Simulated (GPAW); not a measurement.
# ZrN (Fm-3m) in GPAW: notebook, part 2 of 2

GPAW 26.7.0. Earlier steps stand in the parts before.

### Step 5. Band structure, PBEsol

run.py

```python
from ase import Atoms
from ase.dft.bandgap import bandgap
from ase.io import write
from ase.units import GPa
from gpaw import GPAW, PW, setup_paths

setup_paths.insert(0, '.')

atoms = Atoms(['Zr', 'N'],
              cell=[[0.0, 2.3, 2.3],
                    [2.3, 0.0, 2.3],
                    [2.3, 2.3, 0.0]],
              scaled_positions=[[0.5, 0.5, 0.5],
                                [0.0, 0.0, 0.0]],
              pbc=True)

calc = GPAW(mode=PW(800),
            xc='PBEsol',
            kpts={'size': (10, 10, 10), 'gamma': True},
            occupations={'name': 'fermi-dirac', 'width': 0.05},
            nbands=19,
            convergence={'density': 1e-05, 'energy': 1e-05},
            maxiter=150,
            txt='gpaw.txt')
atoms.calc = calc
energy = atoms.get_potential_energy()
forces = atoms.get_forces()
stress = atoms.get_stress()
calc.write('gs.gpw')
write('result.traj', atoms)
print(f'Energy: {energy:.6f} eV')
print('Forces (eV/A):')
print(forces.round(4))
print('Stress (GPa):', (stress / GPa).round(3))
print('Fermi level:', round(calc.get_fermi_level(), 4), 'eV')
print(f'Gap: {bandgap(calc)[0]:.4f} eV, direct: {bandgap(calc, direct=True)[0]:.4f} eV')

path = atoms.cell.bandpath('GXWKGLUWLK,UX', npoints=60, eps=1e-4)
bs_calc = calc.fixed_density(kpts=path, symmetry='off', nbands=28,
                             convergence={'bands': 'CBM+6.0', 'eigenstates': 1e-6}, txt='bands.txt')
bs = bs_calc.band_structure()
bs.write('bs.json')
print(f'Gap on the path: {bandgap(bs_calc)[0]:.4f} eV')
```

Potentials or basis: PAW data sets generated in the run's folder for this functional, pw.

Command:

```sh
$ gpaw-setup -f PBEsol N Zr
$ OMP_NUM_THREADS=1 python run.py
```

gpaw.txt:

```text
__  _  _
 | _ |_)|_||  |
 |__||  | ||/\| - 26.7.0

Input parameters:
  mode=PW(ecut=800.0),
  convergence={'density': 1e-05, 'energy': 1e-05},
  kpts=MonkhorstPack(size=(10, 10, 10), gamma=True),
  maxiter=150,
  nbands=19,
  occupations=Occupations(name='fermi-dirac', width=0.05),
  xc=XC(name='PBEsol')

Diagonalizing LCAO Hamiltonian
Converting LCAO to pw mode

              Zr

       N

Atoms  # Å, Bohr magnetons
|   | symbol |        x |        y |        z |    initial magnetic moments |
|---|--------|----------|----------|----------|-----------------------------|
| 0 |     Zr | 2.300000 | 2.300000 | 2.300000 | ( 0.0000,  0.0000,  0.0000) |
| 1 |      N | 0.000000 | 0.000000 | 0.000000 | ( 0.0000,  0.0000,  0.0000) |

Unit cell  # Å
| periodic |        x |        y |        z |  lengths |    angles |
|----------|----------|----------|----------|----------|-----------|
|      yes | 0.000000 | 2.300000 | 2.300000 | 3.252691 | 60.000000 |
[... 197 lines left out ...]
|iter:   8| |  -20.514716c| -7.56c| -4.05 |
|iter:   9| |  -20.514716c| -7.49c| -4.78 |
|iter:  10| |  -20.514716c| -8.65c| -5.74c|

Converged in 10 steps
Energy contributions relative to reference atoms: (reference = -99313.820970)

Energy contributions:
  Kinetic:          10.353900
  Coulomb:         -12.799588
  Zero:              0.398114
  External:          0.000000
  Xc:              -18.464000
  Entropy:          -0.006283
  Spinorbit:         0.000000
  ----------------------------
  Free energy:     -20.517858
  Extrapolated:    -20.514716

dipole moment: (-11.424768, -11.424768, -11.424768)  # |e|*Ang

Fermi level: 12.656
Eigenvalues  # (at kpt = [0.000, 0.000, 0.000])
| band index |      eig [eV] | occ [0-2] |
|------------|---------------|-----------|
|          0 |       -36.850 |     2.000 |
|        ... |               |           |
|          3 |       -14.514 |     2.000 |
|          4 |        -3.538 |     2.000 |
|          5 |        10.001 |     2.000 |
|          6 |        10.001 |     2.000 |
|          7 |        10.001 |     2.000 |
|          8 |        12.220 |     2.000 |
[... 8 lines left out ...]
|         17 |        34.906 |     0.000 |
|         18 |        37.151 |     0.000 |

No gap
No difference between direct/indirect transitions

Forces  # eV/Ang
|        x |       y |        z |
|----------|---------|----------|
| -0.00000 | 0.00000 | -0.00000 |  # Zr   0
|  0.00000 | 0.00000 | -0.00000 |  # N    1

Stress tensor  # eV/Ang^3
|        x |        y |        z |
|----------|----------|----------|
| 0.060436 | 0.000000 | 0.000000 |
| 0.000000 | 0.060436 | 0.000000 |
| 0.000000 | 0.000000 | 0.060436 |

# Writing to gs.gpw (mode='')
```

stdout:

```text
Energy: -20.514716 eV
Forces (eV/A):
[[-0.  0. -0.]
 [ 0.  0. -0.]]
Stress (GPa): [9.683 9.683 9.683 0.    0.    0.   ]
Fermi level: 12.6564 eV
Gap: 0.0000 eV, direct: 0.0000 eV
Gap on the path: 0.0000 eV
```

bands.txt:

```text
Diagonalizing LCAO Hamiltonian
Converting LCAO to pw mode
convergence criteria:
- Maximum integral of absolute [eigenst]ate change: 1e-06 eV^2 / valence electron
maximum number of iterations: 150

SCF iterations
|iter     | |      energy | eigst |  dens |
|---------|-|-------------|-------|-------|
|iter:   1| |             | +0.30 |       |
[... 64 lines left out ...]
         [0.41071429, 0.41071429, 0.67857143],
         [0.39285714, 0.39285714, 0.71428571],
         [0.375     , 0.375     , 0.75      ],
         [0.625     , 0.25      , 0.625     ],
         [0.59375   , 0.1875    , 0.59375   ],
         [0.5625    , 0.125     , 0.5625    ],
         [0.53125   , 0.0625    , 0.53125   ],
         [0.5       , 0.        , 0.5       ]])),
  maxiter=150,
  nbands=28,
  occupations=Occupations(name='fermi-dirac', width=0.05),
  symmetry=Symmetry(point_group=False, time_reversal=False),
  xc=XC(name='PBEsol')
```

What came out:

| Property | Result |
| --- | --- |
| Free energy | -20.5179 eV |
| Pressure | -9.7 GPa |
| Band gap along the path | none (metal or under the smearing width) |

Levels at the corners of the path, in eV from the Fermi level:
```tsv
point	band 6	band 7	band 8	band 9	band 10	band 11
Γ	-2.66	-2.66	-2.66	-0.44	-0.44	-0.44
X	-4.59	-3.49	-3.17	-3.17	3.30	4.48
W	-5.42	-4.76	-4.76	0.98	0.98	4.49
K	-5.51	-4.76	-4.45	-0.74	3.35	3.62
Γ	-2.66	-2.66	-2.66	-0.44	-0.44	-0.44
L	-7.66	-5.66	-5.66	2.96	3.03	3.03
U	-5.51	-4.76	-4.45	-0.74	3.35	3.62
W	-5.42	-4.76	-4.76	0.98	0.98	4.49
L	-7.66	-5.66	-5.66	2.96	3.03	3.03
K	-5.51	-4.76	-4.45	-0.74	3.35	3.62
U	-5.51	-4.76	-4.45	-0.74	3.35	3.62
X	-4.59	-3.49	-3.17	-3.17	3.30	4.48
```

### Step 6. The runs side by side

| level | potentials or basis | spin | k mesh | band points | spin axis theta (degrees) | spin axis phi (degrees) | soc after scf | pressure (GPa) |
| --- | --- | --- | --- | --- | --- | --- | --- | --- |
| PBE | GPAW PAW data sets (gpaw-data 1.2.1), pw | off | 10 × 10 × 10 | 80 | - | - | - | -2.8 |
| PBE | GPAW PAW data sets (gpaw-data 1.2.1), pw | SOC, no magnetisation | 7 × 7 × 7 | 80 | 54.7 | 45 | second variation | -2.6 |
| LDA | the program's PAW data sets (release 1.2.1) made for this functional, pw | off | 10 × 10 × 10 | 60 | - | - | - | -15.1 |
| PBEsol | PAW data sets generated in the run's folder for this functional, pw | off | 10 × 10 × 10 | 60 | - | - | - | -9.7 |

Alike in all rows: task band structure; cell as given; cutoff (eV) 800; smearing fermi-dirac 0.05 eV.

Caveats: spin-orbit coupling was added after a scalar SCF, so levels and gaps hold it while energy, forces, pressure and moments don't (some runs); this program's spin-orbit splittings come out too wide for heavy elements (some runs); so large a pressure means that the cell lies far from this level's equilibrium, or that cutoff or potentials fall short (some runs).

Absolute energies hang on the potentials; compare differences alone.
